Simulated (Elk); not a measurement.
Runs of Elk 11.2.3 (patched build) on CaSe. Symmetry: Fm-3m, No. 225, cubic system. The conventional cell has a = 5.912 Å, b = 5.912 Å, c = 5.912 Å, α = 90.00°, β = 90.00°, γ = 90.00°. Se (site symmetry m-3m) is surrounded by 6 Ca at 2.96 Å. Around Ca (site symmetry m-3m) lie 6 Se at 2.96 Å. 

| task | level | potentials or basis | band path | tasks | muffin-tin radii | gmaxvr | lmaxapw | rgkmax | gap on the mesh (eV) |
| --- | --- | --- | --- | --- | --- | --- | --- | --- | --- |
| band structure | TB-mBJ | APW+lo | G-X-W-K-G-L-U-W-L-K | [0, 21] | Ca 2.4, Se 2.4 bohr | 14 | 9 | 8 | (a) |
| band structure | PBEsol | APW+lo | G-X-W-K-G-L-U-W-L-K | [0, 21] | Ca 2.4, Se 2.4 bohr | 14 | 9 | 8 | 1.93 |
| band structure | LDA | APW+lo | G-X-W-K-G-L-U-W-L-K | [0, 21] | Ca 2.4, Se 2.4 bohr | 14 | 9 | 8 | 1.88 |
| single point | PBEsol | APW+lo converged | - | [0, 33, 43, 53] | Se 2.4, Ca 2.4 bohr | 20 | 10 | 10 | 1.93 |

Alike in all rows: no spin polarisation; cell as given; k mesh 8 × 8 × 8; smearing fermi-dirac 0.05 eV.

Q: Fill in the values left out.

A: (a) 2.82.

Caveats: this is a model potential without an energy functional, so only levels have meaning (some runs).

A k mesh can miss the band edges, and the runs leave out spin-orbit coupling on Se.

Wall times with 2 atoms in the input: LDA band structure, 7 s; PBEsol band structure, 8 s; TB-mBJ band structure, 31 s; PBEsol single point, 34 s. They ran on 4 threads of AMD EPYC 7R43 (Zen 3) or Arm Neoverse V2. Launch command: `OMP_NUM_THREADS=4 elk`. This isn't a like-for-like benchmark. The hosts were shared with other jobs, which can slow a run.
